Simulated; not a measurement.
# Debugging a calculation of Al2Ru

Intended: Al2Ru, PBE, plane waves and PAW. The input:

```yaml
crystal:
  lattice:
    - [0.0, 3.9898374997, 4.3915250777]
    - [2.3524746913, 0.0, 4.3915250777]
    - [2.3524746913, 3.9898374997, 0.0]
  atoms:
    - { symbol: Al, position: [0.07906103, 0.42093897, 0.07906103] }
    - { symbol: Al, position: [0.42093897, 0.07906103, 0.42093897] }
    - { symbol: Al, position: [0.17093897, 0.82906103, 0.17093897] }
    - { symbol: Al, position: [0.82906103, 0.17093897, 0.82906103] }
    - { symbol: Ru, position: [0.75, 0.75, 0.75] }
    - { symbol: Ru, position: [0.5, 0.5, 0.5] }
basis:
  ecutwfc: 420
kpoints:
  mp_grid: { grid: [10, 10, 10] }
hamiltonian:
  xc: pbe
scf:
  occupations: { method: gaussian, width: 0.01 }
output:
  forces: true
  stress: true
  eigenvalues: true
magnetization:
  spin_orbit: true
```

Command:

```bash
dft run input.yaml --threads 1 --pin off --max-ram 2560MiB --backend cpu --events-out ev --progress --plain --runs-dir out
```

Output, shortened:

```text
Error: inconsistent input (magnetization.spin_orbit, magnetization.noncollinear): true requires noncollinear: true — spin–orbit coupling acts on 2-spinor wavefunctions; set both flags
```

Problem. Which fault does the input hold?
A. Spin-orbit coupling without non-collinear spin
B. A cutoff meant in rydberg typed as eV
C. Starting moments far too small
D. Lattice vectors in bohr read as angstrom
E. A Hubbard U on a species that isn't in the cell

Solution. A. The coupling acts on two-component spinors. The cure is the spin-orbit key removed, as no coupling was intended (to keep it, non-collinear spin must be switched on).

Fix:

```diff
-magnetization:
-  spin_orbit: true
```

The mended run converges, with a pressure of 3.87 GPa, a largest force of 0.028 eV/Å, a gap on the mesh of 0.09 eV.

The mended run took 27 s on 1 thread of Intel(R) Xeon(R) Platinum 8259CL CPU @ 2.50GHz (Skylake/Cascade Lake), with other jobs on the host, peak memory 0.61 GiB.